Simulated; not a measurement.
## ScAg: one input, then a changed one

The cell is COD entry 1509537, as deposited and not checked against the literature; nothing was relaxed.

First run: DFT, PBE, all-electron LAPW, scalar-relativistic.

Command: `dft run input.yaml --threads 1 --pin off --max-ram 2048MiB --backend cpu --events-out ev --progress --plain --runs-dir out` The run took 13 s on 1 thread of AMD EPYC 9R45 96-Core Processor (Zen 5), with other jobs on the host, peak memory 0.55 GiB.

```yaml
crystal:
  lattice:
    - [3.412, 0.0, 0.0]
    - [0.0, 3.412, 0.0]
    - [0.0, 0.0, 3.412]
  atoms:
    - { symbol: Sc, position: [0.5, 0.5, 0.5] }
    - { symbol: Ag, position: [0.0, 0.0, 0.0] }
kpoints:
  mp_grid: { grid: [10, 10, 10] }
scf:
  occupations: { method: fermi_dirac, width: 0.05 }
hamiltonian:
  xc: pbe
  pseudopotentials:
    kind: all_electron
    lapw: { basis_error: 0.0005, muffin_tin_radii: { Ag: 1.064, Sc: 1.064 } }
output:
  forces: true
  stress: true
  eigenvalues: true
```

Result: converged; pressure 2.02 GPa; no gap on the k mesh; 10 SCF iterations.

A second run of a changed input logged this at its end:

```
Error: YAML parse error: error: line 24 column 19: invalid boolean (strict mode expects true/false)
  --> <input>:24:19
   |
22 |   eigenvalues: true
23 | magnetization:
24 |   spin_polarized: 2.5
   |                   ^ invalid boolean (strict mode expects true/false)
```

**Question.** What was wrong with the input?

**Answer.** A value of the wrong type, by this change (others could give a like log):
```diff
@@ -11,4 +11,5 @@
 scf:
   occupations: { method: fermi_dirac, width: 0.05 }
+  max_iter: 80
 hamiltonian:
   xc: pbe
@@ -20,3 +21,5 @@
   stress: true
   eigenvalues: true
+magnetization:
+  spin_polarized: 2.5
```
